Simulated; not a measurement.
# CaFeO2: properties at the relaxed cell

Aim: for CaFeO2, relax it again with other functionals.

Computed with an electronic-structure code (DFT PBE, scalar-relativistic, plane waves, PAW, unless a step's input says otherwise).

**1. Starting point**

The structure is tetragonal, space group P4/mmm (No. 123). Conventional cell: a = 3.841 Å, b = 3.841 Å, c = 3.225 Å, α = 90.00°, β = 90.00°, γ = 90.00°. Around Ca (site symmetry 4/mmm) lie 8 O at 2.51 Å. Fe (site symmetry 4/mmm) is surrounded by 4 O at 1.92 Å. O (site symmetry mmm) has 2 Fe at 1.92 Å and 4 Ca at 2.51 Å as nearest neighbours.

As a file:

```
Ca Fe O
1.0
     3.84080    0.00000    0.00000
     0.00000    3.84080    0.00000
     0.00000    0.00000    3.22470
Ca Fe O
1 1 2
Direct
  0.50000 0.50000 0.50000
  0.00000 0.00000 0.00000
  0.50000 0.00000 0.00000
  0.00000 0.50000 0.00000
```

It is the result of an earlier relaxation at this level (volume 11.89 Å³/atom; gap on the mesh: none (metal), site moments up to 2.6 μB).

**2. The cell under LDA**

Input file input.yaml:

```yaml
crystal:
  lattice:
    - [3.8407979932, 0.0, 0.0]
    - [0.0, 3.8407979932, 0.0]
    - [0.0, 0.0, 3.2247020681]
  atoms:
    - { symbol: Ca, position: [0.5, 0.5, 0.5] }
    - { symbol: Fe, position: [0.0, 0.0, 0.0], spin: 2.82 }
    - { symbol: O, position: [0.5, 0.0, 0.0], spin: 0.14 }
    - { symbol: O, position: [0.0, 0.5, 0.0], spin: 0.14 }
basis:
  ecutwfc: 420
kpoints:
  mp_grid: { grid: [12, 12, 12] }
hamiltonian:
  xc: lda
scf:
  occupations: { method: gaussian, width: 0.1 }
output:
  forces: true
  stress: true
  eigenvalues: true
  populations: true
magnetization:
  spin_polarized: true
relax:
  adjacent_minimum: "off"
  f_tol: 0.005
  max_steps: 50
  cell: { stress_tol: 0.05 }
```

On the command line:

```
dft run input.yaml --threads 1 --pin off --max-ram 2560MiB --backend cpu --events-out ev --progress --plain --runs-dir out
```

Standard output:

```text
Warning: RAYON_NUM_THREADS=1 ignored (pool sized by the plan → 1); use --threads N
Engine: dft, aarch64-unknown-linux-gnu
Pseudopotentials: kind: paw
Pseudopotential: Ca, paw, valence charge 10, recommended cutoff 420 eV (normal), Ca.paw
Pseudopotential: Fe, paw, valence charge 16, recommended cutoff 420 eV (normal), Fe.paw
Pseudopotential: O, paw, valence charge 6, recommended cutoff 420 eV (normal), O.paw
Functional definition: SPW92
  exchange = slater_x
  correlation = pw_c
Crystal: 4 atoms, lattice volume = 47.570 Å³
Basis set: ecut = 420 eV, 939 PW (Γ)
Bands: 25, of which v1, the nominal top of the filled ones, is band 19 counted from 1 (18 counted from 0)
Symmetry: 16 space group operations
Space group: P4/mmm (ITA 123), of the structure as read, at distance tolerance 3.6e-5 Å
Magnetic group: BNS 123.339 (UNI 999), of the structure as read, at distance tolerance 3.6e-5 Å
k-points: 196 of 1728
Non-local potential: Ca, projectors of the file, l = 0: 3, l = 1: 2, l = 2: 2
Non-local potential: Fe, projectors of the file, l = 0: 3, l = 1: 2, l = 2: 3, l = 3: 1
Non-local potential: O, projectors of the file, l = 0: 2, l = 1: 2, l = 2: 1
PAW form: soft (Blöchl's): semilocal exchange-correlation on the pseudo side does not see the compensation charge
PAW frozen core: Ca, regenerated for the run's functional, and the local potential with it (the file was generated under x = pbe(κ = 0.804, μ = 0.2195149727645171), c = pbe(β = 0.06672455060314922))
PAW frozen core: Fe, regenerated for the run's functional, and the local potential with it (the file was generated under x = pbe(κ = 0.804, μ = 0.2195149727645171), c = pbe(β = 0.06672455060314922))
PAW frozen core: O, regenerated for the run's functional, and the local potential with it (the file was generated under x = pbe(κ = 0.804, μ = 0.2195149727645171), c = pbe(β = 0.06672455060314922))
PAW one-centre angular grid: Ca, 110 points (default); XC on 64 Gauss nodes
PAW one-centre angular grid: Fe, 590 points (default); XC on 64 Gauss nodes
PAW one-centre angular grid: O, 110 points (default); XC on 64 Gauss nodes
Initial density: superposition of atomic densities (chi_scale 0.1, normalization cell, long waves kept (reshape's long-wave potential 0.00 eV rms))
Starting moments: Σ|m| = 3.1 μB on 3 of 4 sites
Initial wavefunctions: pseudopotential atomic-orbital guess
Functional: x = slater, c = lda
SCF iter   1: F=—  HF=-7305.628376 eV  |F-HF|=—  |Δ(HF+E_count)|=         —  Δρ=6.96e-2 (↑6.96e-2 ↓6.27e-2)  dr2=7.39e0  dr2_m=1.38e-1  M=2.869 μB ∫|m|=3.032 μB  β_m=0.30  ethr=3.10e-3  ⟨swp⟩=7.4  Hψ=49935  notcnv=0
Mixer restart at iter 1: flushing history
preconditioner: auto → Kerker (q_TF=auto, 2.628 Å⁻¹)  [metal: Δε(μ)=0.002 eV  Ē_g=12.392 eV  σ=0.100 eV  W_gap=0.01  n_scr=18 (ndim 8)  ℏωp=28.5 eV  f_vac=0.000  D(μ)=1.82/eV (n_scr^D=18)]
spin=Collinear: Kerker preconditioning applied to the charge; magnetization (m = ρ↑ − ρ↓) channel mixes plain (no charge-response kernel on spin).
SCF iter   2: F=—  HF=-7304.381344 eV  |F-HF|=—  |Δ(HF+E_count)|=    1.25e0  Δρ=3.23e-2 (↑3.23e-2 ↓3.19e-2)  dr2=1.85e0  dr2_m=5.36e-2  M=2.855 μB ∫|m|=3.027 μB  β_m=0.42  ethr=3.10e-3  ⟨swp⟩=2.5  Hψ=19042  notcnv=0  defer=517
SCF iter   3: F=—  HF=-7305.353195 eV  |F-HF|=—  |Δ(HF+E_count)|=   9.72e-1  Δρ=1.35e-2 (↑1.35e-2 ↓1.19e-2)  dr2=1.98e-1  dr2_m=8.58e-3  M=2.851 μB ∫|m|=3.026 μB  β_m=0.67  ethr=3.10e-3  ⟨swp⟩=3.1  Hψ=19209  notcnv=0  defer=534
SCF iter   4: F=—  HF=-7306.403370 eV  |F-HF|=—  |Δ(HF+E_count)|=         —  Δρ=9.34e-3 (↑8.44e-3 ↓9.34e-3)  dr2=1.01e-1  dr2_m=4.32e-4  M=2.855 μB ∫|m|=3.035 μB  β_m=0.67  ethr=5.22e-4  ⟨swp⟩=2.1  Hψ=19227  notcnv=0  defer=505
Mixer restart at iter 4: flushing history
SCF iter   5: F=—  HF=-7306.427292 eV  |F-HF|=—  |Δ(HF+E_count)|=   2.39e-2  Δρ=9.33e-3 (↑9.33e-3 ↓2.95e-3)  dr2=3.72e-2  dr2_m=9.13e-3  M=2.916 μB ∫|m|=3.083 μB  β_m=0.58  ethr=2.67e-4  ⟨swp⟩=2.4  Hψ=19644  notcnv=0  defer=504
SCF iter   6: F=—  HF=-7306.414312 eV  |F-HF|=—  |Δ(HF+E_count)|=   1.30e-2  Δρ=3.22e-3 (↑1.93e-3 ↓3.22e-3)  dr2=1.12e-2  dr2_m=1.07e-3  M=2.896 μB ∫|m|=3.070 μB  β_m=0.79  ethr=9.80e-5  ⟨swp⟩=2.0  Hψ=21071  notcnv=0  defer=500
SCF iter   7: F=—  HF=-7306.412144 eV  |F-HF|=—  |Δ(HF+E_count)|=   2.17e-3  Δρ=1.15e-3 (↑5.63e-4 ↓1.15e-3)  dr2=1.00e-3  dr2_m=1.34e-4  M=2.901 μB ∫|m|=3.075 μB  β_m=0.89  ethr=2.96e-5  ⟨swp⟩=2.0  Hψ=14339  notcnv=0  defer=500
SCF iter   8: F=—  HF=-7306.412501 eV  |F-HF|=—  |Δ(HF+E_count)|=   3.57e-4  Δρ=4.49e-4 (↑3.91e-4 ↓4.49e-4)  dr2=2.30e-4  dr2_m=4.87e-5  M=2.893 μB ∫|m|=3.068 μB  β_m=0.95  ethr=2.63e-6  ⟨swp⟩=2.1  Hψ=13977  notcnv=0  defer=499
SCF iter   9: F=—  HF=-7306.412449 eV  |F-HF|=—  |Δ(HF+E_count)|=   5.27e-5  Δρ=3.29e-4 (↑3.29e-4 ↓2.01e-4)  dr2=7.45e-5  dr2_m=9.14e-6  M=2.889 μB ∫|m|=3.064 μB  β_m=0.81  ethr=6.05e-7  ⟨swp⟩=2.1  Hψ=13341  notcnv=0  defer=499
SCF iter  10: F=—  HF=-7306.412437 eV  |F-HF|=—  |Δ(HF+E_count)|=   1.11e-5  Δρ=1.01e-4 (↑5.94e-5 ↓1.01e-4)  dr2=9.05e-6  dr2_m=2.94e-7  M=2.888 μB ∫|m|=3.063 μB  β_m=0.90  ethr=1.96e-7  ⟨swp⟩=2.0  Hψ=13761  notcnv=0  defer=499
SCF iter  11: F=—  HF=-7306.412437 eV  |F-HF|=—  |Δ(HF+E_count)|=   6.27e-7  Δρ=1.23e-5 (↑1.23e-5 ↓1.10e-5)  dr2=3.38e-7  dr2_m=9.54e-9  M=2.888 μB ∫|m|=3.064 μB  β_m=0.95  ethr=2.38e-8  ⟨swp⟩=2.1  Hψ=12469  notcnv=0  defer=499
SCF iter  12: F=-7306.412437 eV  HF=-7306.412437 eV  |F-HF|=4.05e-8  |Δ(HF+E_count)|=   1.06e-8  Δρ=1.01e-5 (↑1.01e-5 ↓7.86e-6)  dr2=6.47e-8  dr2_m=2.07e-8  M=2.888 μB ∫|m|=3.064 μB  ethr=2.63e-10  ⟨swp⟩=6.7  Hψ=44661  notcnv=0
SCF 1 converged in 12 iterations: F = -7306.412437 eV  dr2 = 6.47e-8
relax step   1: F+E_penalty+E_count = -7306.41243670 eV  Δ(F+E_penalty+E_count) = +0.000e0 eV  max|allowed force component| = 6.271e-29 eV/Å  Δτ_max = 0.0000 Å  P = -12.891 GPa  Ω = 47.570 Å³  (12 SCF iters, dr2 threshold 1.00e-7 eV, accepted)
[... from here on, the SCF cycles and remarks between the steps are left out ...]
relax step   2: F+E_penalty+E_count = -7306.58710946 eV  Δ(F+E_penalty+E_count) = -1.747e-1 eV  max|allowed force component| = 5.596e-30 eV/Å  Δτ_max = 0.0000 Å  P = -4.463 GPa  Ω = 43.871 Å³  energy of the carried Pulay correction = +1.808e-2 eV  (10 SCF iters, dr2 threshold 4.00e-7 eV, accepted)
relax step   3: F+E_penalty+E_count = -7306.64087489 eV  Δ(F+E_penalty+E_count) = -5.377e-2 eV  max|allowed force component| = 1.893e-29 eV/Å  Δτ_max = 0.0000 Å  P = +0.387 GPa  Ω = 42.881 Å³  energy of the carried Pulay correction = +2.296e-2 eV  (9 SCF iters, dr2 threshold 4.00e-7 eV, accepted)
relax step   4: F+E_penalty+E_count = -7306.64035556 eV  Δ(F+E_penalty+E_count) = +5.193e-4 eV  max|allowed force component| = 1.726e-30 eV/Å  Δτ_max = 0.0000 Å  P = -0.071 GPa  Ω = 43.005 Å³  energy of the carried Pulay correction = +2.232e-2 eV  (6 SCF iters, dr2 threshold 4.00e-7 eV, accepted)
relax step   5: F+E_penalty+E_count = -7306.64045277 eV  Δ(F+E_penalty+E_count) = -9.721e-5 eV  max|allowed force component| = 4.753e-29 eV/Å  Δτ_max = 0.0000 Å  P = +0.001 GPa  Ω = 42.987 Å³  energy of the carried Pulay correction = +2.241e-2 eV  (6 SCF iters, dr2 threshold 1.81e-8 eV, accepted)
relax step   6: F+E_penalty+E_count = -7306.62613469 eV  Δ(F+E_penalty+E_count) = +1.432e-2 eV  max|allowed force component| = 2.623e-29 eV/Å  Δτ_max = 0.0000 Å  P = -0.516 GPa  Ω = 42.987 Å³  stress off target by 5.36e-1 GPa  SCF on the basis re-selected at this cell (its energy is not comparable with the rows above)  (11 SCF iters)
relax step   7: F+E_penalty+E_count = -7306.62725331 eV  Δ(F+E_penalty+E_count) = -1.119e-3 eV  max|allowed force component| = 6.853e-30 eV/Å  Δτ_max = 0.0000 Å  P = +0.010 GPa  Ω = 42.827 Å³  energy of the carried Pulay correction = +8.646e-4 eV  (6 SCF iters, dr2 threshold 4.00e-7 eV, accepted)
relax step   8: F+E_penalty+E_count = -7306.62639814 eV  Δ(F+E_penalty+E_count) = +8.552e-4 eV  max|allowed force component| = 1.435e-29 eV/Å  Δτ_max = 0.0000 Å  P = -0.011 GPa  Ω = 42.827 Å³  stress off target by 1.84e-2 GPa  SCF on the basis re-selected at this cell (its energy is not comparable with the rows above)  (9 SCF iters)
basis re-selected at this cell: Δ(F+E_penalty+E_count) = +8.552e-4 eV, ΔP = -0.021 GPa vs the last step (what re-selecting the basis moved, of the pressure what is left beyond the Pulay correction that the steps carried, after the strain that the cell walked since its last selection, with what the two solves' SCF thresholds leave and, on support functions, any second-order correction that the steps lacked; it is no measure of the basis error at this ecutwfc). This SCF's stress stands 1.84e-2 GPa from its target on what of the cell is left free (relax.cell.stress_tol is 5.00e-2 GPa) and its largest allowed force component is 1.43e-29 eV/Å (relax.f_tol is 5.00e-3 eV/Å): within both
SCF converged after 9 iterations
Magnetization: 2.4068 μB (20.2034 up, 17.7966 down)
Absolute magnetization: 2.5811 μB (∫|ρ↑−ρ↓|, with the PAW one-centre terms)
Spin contamination: 0.0391 ħ² per cell (⟨S²⟩ above its minimum at these occupations)
Per-site moments (μB) at R_I (Å): [(-0.010551595540978953, 0.9994353329943279), (1.9914250641400462, 0.7628051005280526), (0.11359786523497584, 0.7628051005280526), (0.11359786523497604, 0.7628051005280526)]
Free energy (F): -7306.626398 eV
Harris-Foulkes:  -7306.626398 eV  (|F-HF|=3.64e-12)
Internal energy: -7306.616997 eV  (E = F + TS)
E sigma→0 (E₀):  -7306.621698 eV
Entropy (-TS):   -0.009401 eV (-2.350 meV/atom)
Fermi energy:    13.031755 eV
--- Per-component energies (eV) ---
  E_band       = -353.626165
  E_kinetic    = 981.787927
  E_local      = -3794.096896  (includes V_loc(G=0)·N_el)
  E_nonlocal   = 391.458968
  E_hartree    = 1507.448315
  E_xc         = -399.558019
  E_vxc        = -510.987854  (∫ρ·V_xc dr)
  E_paw        = -2415.865076  (= ΣΔE_a)
  E_vpaw       = -436.690595  (= ΣTr[D̂ρ^β])
  E_aug_tail   = 0.005705  (compensation charges beyond the density's cutoff)
  E_ewald      = -3578.676467
  E_core_change = 0.878544  (= ΣΔE_core)
  E_smearing   = -0.009401  (= −TS)
  E_closure    = -0.000000  (closes the sum)
  Σ components = -7306.626398   (vs F -7306.626398, Δ=0.00e0)
--- Forces (eV/Å), atoms counted from 1 ---
  atom   1  Ca     0.00000000    -0.00000000     0.00000000
  atom   2  Fe    -0.00000000    -0.00000000     0.00000000
  atom   3  O     -0.00000000    -0.00000000     0.00000000
  atom   4  O      0.00000000    -0.00000000     0.00000000
  max |Σ_I F_I| component: 3.94e-30 eV/Å
--- Stress (GPa, compression-positive) ---
       -0.018442      -0.000000      -0.000000
       -0.000000      -0.018442       0.000000
       -0.000000       0.000000       0.003153
  P = ⅓ Tr σ = -0.0112 GPa (-0.112 kbar)
--- Band table (eV; the first three rows and the last of 392) ---
  k-point 0 ↑: bands = ["-75.0249", "-41.7609", "-41.7609", "-40.8948", "-26.4688", "-7.7750", "-7.7750", "-7.5581", "-7.1565", "-5.8914", "6.9802", "6.9802", "8.8312", "9.5044", "9.6795", "9.7658", "9.8362", "9.8362", "10.6892", "10.6892", "11.6667", "14.7249", "16.6705", "17.5425", "18.4526"]
  k-point 1 ↑: bands = ["-75.0249", "-41.7608", "-41.7608", "-40.8961", "-26.4625", "-7.8778", "-7.7658", "-7.7658", "-6.8444", "-5.8766", "6.9545", "6.9545", "8.4218", "9.5256", "9.7759", "9.7991", "9.7991", "9.8617", "10.6666", "10.6666", "11.6738", "14.8672", "16.8338", "17.7286", "18.4595"]
  k-point 2 ↑: bands = ["-75.0247", "-41.7605", "-41.7605", "-40.8996", "-26.4450", "-8.3170", "-7.7406", "-7.7406", "-6.4241", "-5.8358", "6.8799", "6.8799", "7.7788", "9.1347", "9.7132", "9.7132", "9.8039", "10.3820", "10.6004", "10.6004", "11.6883", "15.2567", "17.3135", "18.2079", "18.4789"]
  k-point 195 ↓: bands = ["-72.5578", "-39.3663", "-39.3663", "-38.5638", "-26.3558", "-8.2825", "-7.8601", "-7.8601", "-5.6731", "-5.6731", "5.1266", "6.2829", "6.6709", "7.6063", "7.6063", "10.8133", "13.1064", "14.0257", "14.0257", "14.1646", "14.2497", "17.6790", "18.1906", "18.1906", "19.2684"]
--- Relaxed structure (6 steps of the walk, 6 accepted, 2 SCFs on fresh bases) ---
  F+E_penalty+E_count = -7306.62639814 eV   max|allowed force component| = 1.435e-29 eV/Å   (the final SCF, on the basis selected at the relaxed cell)
  cell:  # Å, volume = 42.8265 Å³
    - [3.6984489722572245, 1.4035368237433446e-33, -3.623670660203592e-33]
    - [1.811838445195954e-33, 3.6984489722572245, -3.700233444414272e-33]
    - [-3.556613735196959e-33, -3.106685241395395e-33, 3.1309327455162763]
  atoms:
    - { symbol: Ca, position: [0.5, 0.5, 0.5] }
    - { symbol: Fe, position: [2.1596751251337e-34, 7.878827844022087e-34, 2.2976567404360265e-34] }
    - { symbol: O, position: [0.5, 9.340790026086661e-35, -2.2345569352974687e-36] }
    - { symbol: O, position: [-1.6946555849752437e-34, 0.5, 2.8202441502961094e-34] }
--- Löwdin populations: 4 sites ---
  site symbol       q [e]    m [muB]
     0     Ca      8.3330    -0.0025
     1     Fe     15.3356     2.1243
     2      O      6.9256     0.1680
     3      O      6.9256     0.1680
  spilling = 0.012636 (of n_electrons = 38.000000)
```

It took 4.3 min on 1 thread of Arm Neoverse V1, shared host; peak memory 0.6 GiB.

Step by step:

| step | energy from step 1 (eV/cell) | largest force component (eV/Å) | pressure (GPa) | volume (Å³) |
| --- | --- | --- | --- | --- |
| 1 | 0.0000 | 0.0000 | -12.89 | 47.57 |
| 2 | -0.1747 | 0.0000 | -4.46 | 43.87 |
| 3 | -0.2284 | 0.0000 | 0.39 | 42.88 |
| 4 | -0.2279 | 0.0000 | -0.07 | 43.01 |
| 5 | -0.2280 | 0.0000 | 0.00 | 42.99 |
| 6 | -0.2137 | 0.0000 | -0.52 | 42.99 |
| 7 | -0.2148 | 0.0000 | 0.01 | 42.83 |
| 8 | -0.2140 | 0.0000 | -0.01 | 42.83 |

Step 1 is the start. Steps 6, 8 each repeat the geometry before them on a plane-wave basis chosen anew, so the energy can jump there without any move.

|  | before | after | change |
| --- | --- | --- | --- |
| a (Å) | 3.841 | 3.698 | -3.7 % |
| b (Å) | 3.841 | 3.698 | -3.7 % |
| c (Å) | 3.225 | 3.131 | -2.9 % |
| volume (Å³/atom) | 11.89 | 10.71 | -10.0 % |
| shortest distance (Å) | 1.920 | 1.849 | -3.7 % |
| space group (0.01 Å) | P4/mmm | P4/mmm | same |

Forces and stress were held to the start's 16 operations: a distortion of lower symmetry was not tested.

Per atom:

```tsv
atom	moment in the atom's sphere (μB)	Löwdin electrons
Ca1	-0.01	8.33
Fe2	1.99	15.34
O3	0.11	6.93
O4	0.11	6.93
```

The Löwdin counts miss 0.48 of the 38 electrons, which the atomic orbitals do not span, so they are no charges.

(Part 1 of 2 ends here.)
